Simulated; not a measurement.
**ScAg: strong compression**

An exercise on one series of results from a longer session: the logs are not shown, and one member is left open.

Method: DFT, PBE, PAW with the program's default frozen-core files, scalar-relativistic.

## The system as given

The structure is cubic, space group Pm-3m (No. 221). Conventional cell: a = 3.421 Å, b = 3.421 Å, c = 3.421 Å, α = 90.00°, β = 90.00°, γ = 90.00°. Sc (site symmetry m-3m) is surrounded by 8 Ag at 2.96 Å. Around Ag (site symmetry m-3m) lie 8 Sc at 2.96 Å.

As a file:

```
Sc Ag
1.0
     3.42110    0.00000    0.00000
     0.00000    3.42110    0.00000
     0.00000    0.00000    3.42110
Sc Ag
1 1
Cartesian
  1.7106 1.7106 1.7106
  0.0000 0.0000 0.0000
```

Whether this phase is the stable one at these pressures isn't tested.

Atoms are numbered in the order of the input: Sc1, Ag2.

Set-up of the first run:

input.yaml reads:

```yaml
crystal:
  lattice:
    - [3.42110253, 0.0, 0.0]
    - [0.0, 3.42110253, 0.0]
    - [0.0, 0.0, 3.42110253]
  atoms:
    - { symbol: Sc, position: [0.5, 0.5, 0.5] }
    - { symbol: Ag, position: [0.0, 0.0, 0.0] }
kpoints:
  mp_grid: { grid: [11, 11, 11] }
  band_path:
    path:
      - [0.0, 0.0, 0.0]
      - [0.0, 0.5, 0.0]
      - [0.5, 0.5, 0.0]
      - [0.0, 0.0, 0.0]
      - [0.5, 0.5, 0.5]
      - [0.0, 0.5, 0.0]
      - [0.5, 0.5, 0.5]
      - [0.5, 0.5, 0.0]
    npoints: 6
scf:
  occupations: { method: fermi_dirac, width: 0.05 }
hamiltonian:
  xc: pbe
  pseudopotentials: { kind: paw }
output:
  forces: true
  stress: true
  eigenvalues: true
  efg: { contact_densities: true }
  populations: true
```

Launch:

```bash
$ dft run input.yaml --threads 1 --pin off --max-ram 2048MiB --backend cpu --events-out ev --progress --plain --runs-dir out
```

Among the steps run: Volume scaled by 1, PAW; Volume scaled by 0.6, PAW; Volume scaled by 0.55, PAW; Volume scaled by 0.4, PAW.

One table of the session follows, with a row left open; its other results are not shown here.

```
method  volume over the first  volume (Å³/atom)  pressure (GPa)
   PAW                      1            20.020            1.17
   PAW                    0.6            12.012          132.27
   PAW                   0.55                 ?               ?
   PAW                    0.4             8.008          516.11
```

Estimate the missing values for PAW, 0.55.

**Answer.** volume (Å³/atom): 11.011; pressure (GPa): 183.42. In the column «volume (Å³/atom)» it lies between PAW, 0.4 (8.008) and PAW, 0.6 (12.012).

Limits of these values: Warnings in the runs' records: gradients without spin orbit.

Timing: 4 timed runs behind this (inputs of 2 atoms) took 3.1 to 3.9 s of wall time each, on one thread of Arm Neoverse V2. The hosts were shared with other jobs. The program was a development build.
